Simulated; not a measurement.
Theory: DFT PBE, scalar-relativistic, plane waves, PAW. All cells share a 420 eV cutoff and Γ-centred k meshes spaced at most about 0.3 Å⁻¹ (about 0.25 or finer for metals, 2π included). No spin polarisation in the final relaxations.

Temperature and zero-point effects are left out.

Two forms of AlPd2 were relaxed alike.

A.

```yaml
crystal:
  lattice:
    - [4.43760, 0.00000, 0.00000]
    - [-2.21880, 3.84308, 0.00000]
    - [0.00000, 0.00000, 2.73703]
  atoms:
    - { symbol: Al, position: [0.00000, 0.00000, 0.50000] }
    - { symbol: Pd, position: [0.33333, 0.66667, 0.00000] }
    - { symbol: Pd, position: [0.66667, 0.33333, 0.00000] }
```

B.

```yaml
crystal:
  lattice:
    - [4.11780, 0.00000, 0.00000]
    - [0.00000, 4.11780, 0.00000]
    - [0.00000, 0.00000, 2.95854]
  atoms:
    - { symbol: Al, position: [0.50000, 0.50000, 0.00000] }
    - { symbol: Pd, position: [0.00000, 0.50000, 0.50000] }
    - { symbol: Pd, position: [0.50000, 0.00000, 0.50000] }
```

Question: Which would you expect to be lower, and how large is the difference?

Answer: B is lower, by 151 meV/atom. A has space group P6/mmm (No. 191), 15.6 Å³/atom and no gap on its mesh; B has space group P4/mmm (No. 123), 16.7 Å³/atom and no gap. Counting all near atoms (those within 1.25 times the shortest distance at each site; a plus sign parts nearer from farther groups), A has Al 14, Pd 11 and B has Al 8+2, Pd 4+6. The lower one is the more open, so pressure narrows the difference. In A, around Al lie 2 Al at 2.74 Å and 12 Pd at 2.90 Å; Pd has 3 Pd at 2.56 Å, 2 Pd at 2.74 Å and 6 Al at 2.90 Å. In B, around Al lie 8 Pd at 2.54 Å and 2 Al at 2.96 Å; around Pd lie 4 Al at 2.54 Å and 6 Pd at 2.91–2.96 Å. Both come from invented guesses. A third cell relaxed alike, in Pnma (a Materials Project cell), lies 277 meV/atom below the lower of the two.

Cells relaxed within their symmetry can be saddle points.

Time and hardware: 3 of the runs behind this (PBE cell relaxation; inputs of 3 to 12 atoms) took 23 s to 12 min of wall time each, on one thread of Arm Neoverse V2. Launch command: `dft run input.yaml --threads 1 --pin off --max-ram 2560MiB --backend cpu --events-out ev --progress --plain --runs-dir out`. The hosts were shared with other jobs. The program was a development build.
